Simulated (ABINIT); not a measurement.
Set up this calculation in ABINIT 10.8.3 (patched build), as the native input.

| Item | Value |
| --- | --- |
| Task | single point |
| Functional | PBE |
| Potentials or basis | JTH PAW PBE v2.0 |
| Cutoff | 544 eV |
| k mesh | 10 × 10 × 6 |
| Occupations | fermi-dirac, width 0.05 eV |
| Spin | no spin polarisation |
| Fine-grid cutoff | 1088.46 eV |
| Exchange and correlation inside the PAW spheres | full angular mesh (pawxcdev 0, this build's default; the released program takes 1) |

SnS2 (Berndtite-2T):

```
CELL_PARAMETERS angstrom
3.63900 0.00000 0.00000
-1.81950 3.15147 0.00000
0.00000 0.00000 5.86800
ATOMIC_POSITIONS crystal
Sn 0.00000 0.00000 0.00000
S 0.66667 0.33333 0.75000
S 0.33333 0.66667 0.25000
```

The input as run:

run.abi

```
pp_dirpath "./"
pseudos "Sn.GGA_PBE-JTH.xml, S.GGA_PBE-JTH.xml"

acell 6.8767133675 6.8767133676 11.0889128993
rprim
     1.0000000000     0.0000000000     0.0000000000
    -0.5000000000     0.8660254038     0.0000000000
     0.0000000000     0.0000000000     1.0000000000
ntypat 2
znucl 50 16
natom 3
typat 1 2 2
xred
     0.0000000000     0.0000000000     0.0000000000
     0.6666666667     0.3333333333     0.7500000000
     0.3333333333     0.6666666667     0.2500000000

ecut 20.0
pawecutdg 40.0

kptopt 1
ngkpt 10 10 6
nshiftk 1
shiftk 0.0 0.0 0.0

ixc 11

nband 17
occopt 3
tsmear 0.05 eV

nstep 100
tolvrs 1.0e-9

iomode 3
prtwf 0
prteig 0
prtebands 0
prtden 1
prtvha 1
prtvclmb 1
prtpot 1
```

Potentials or basis: JTH PAW PBE v2.0.

Launch:

```sh
$ abinit run.abi > log 2>&1
```

It gave:

```yaml
Largest_force: 0.247 eV/Å
Band_gap_on_the_k_mesh: 1.43 eV, indirect (least direct gap 1.96 eV)
Valence_electrons_inside_the_program's_atomic_spheres: Sn 11.92; S 3.56
```

Caveat: spin-orbit coupling is left out, which moves the levels of the heavy elements.

Run time: 84 s on 1 thread of Arm Neoverse V1, on a shared host, peak memory 0.18 GiB.
